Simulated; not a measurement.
TiOs: how the free axis answers a strain

TiOs, Pm-3m, a = 3.062 Å. The structure is a COD entry; whether it is the stable form wasn't checked. The program: PBEsol, PAW, 420 eV, Γ-centred 18×18×18 mesh on 2 atoms, Gaussian smearing 0.10 eV; no spin polarisation. Series: biaxial strain in the a-b plane, c and atoms relaxed; x is the strain in per cent. y is the change of c in per cent of 3.062 Å.

```
x (%) y (%)
 -3.0      ?
 -2.0   1.36
 -1.0   0.64
  0.0   0.00
  1.0  -0.62
  2.0  -1.18
  3.0  -1.70
```

Q: Fit y = c1 x + c2 x² to the other rows, say what c1 measures, and predict the missing y.

A: Least squares on the rows shown. y = −0.6336 x + 0.02214 x². With no stress along c, c1 = −2C12/C11 = -0.634. At x = -3.0 the fit asked for gives 2.10 %. The run gave 2.13 %, so the fit is 0.03 % too low, a small miss on the scale of the series.

Spin–orbit coupling is left out, which can shift energies with elements as heavy as these.

Wall-clock times with 2 atoms in the input, where recorded: PBEsol single point, 7.3 s on one thread of AMD EPYC 7R43 (Zen 3); PBEsol cell relaxation (6 runs), 67 to 76 s each on one thread of Arm Neoverse V1. Each time covers all that its run computed. The hosts were shared, and the program was a development build.
